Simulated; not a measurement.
The system is SnO2.

```
Sn O
1.0
     1.61709    0.93363    4.80059
    -1.61709    0.93363    4.80059
     0.00000   -1.86726    4.80059
Sn O
1 2
Cartesian
  0.0000 0.0000 7.2009
  0.0000 0.0000 10.9861
  0.0000 0.0000 3.4157
```

Measurements of this composition are mostly on another form, of space group No. 136.

Base run:

| Quantity | Value |
| --- | --- |
| Program | unnamed code |
| Functional | LDA |
| Potentials or basis | all-electron LAPW, scalar-relativistic |
| Cutoff | 353 eV |
| Density cutoff | 1411 eV |
| Basis error allowed | 0.002 eV/atom |
| k mesh | 10 × 10 × 10 |
| Occupations | fermi-dirac, width 0.05 eV |
| Spin | no spin polarisation |

Its results: band gap on the k mesh 1.78 eV, indirect (least direct gap 1.90 eV); pressure -9.1 GPa; largest force 0.672 eV/Å.

Task: The run is repeated on the same cell with these changes: functional from LDA to r2SCAN. What comes out?

Result: Band gap on the k mesh 2.44 eV, indirect (least direct gap 2.55 eV); pressure -7.2 GPa; largest force 0.632 eV/Å.

r2SCAN gives the wider gap, since meta-GGAs in the generalised Kohn-Sham scheme recover part of the derivative discontinuity.

Caveats: spin-orbit coupling is left out, which moves the levels of the heavy elements.

A k mesh can miss the band edges.

Not every run made on this cell is shown here.

Wall-clock times with 3 atoms in the input: LDA band structure, 33 s; r2SCAN band structure, 38 s. They ran on 2 threads of Intel Xeon at 2.7 GHz. Launch command: `dft run input.yaml --threads 2 --pin off --max-ram 6144MiB --backend cpu --events-out ev --progress --plain --runs-dir out`. The times give a sense of scale, and aren't a controlled comparison. The hosts were shared, so the times are rough. The program was a development build.
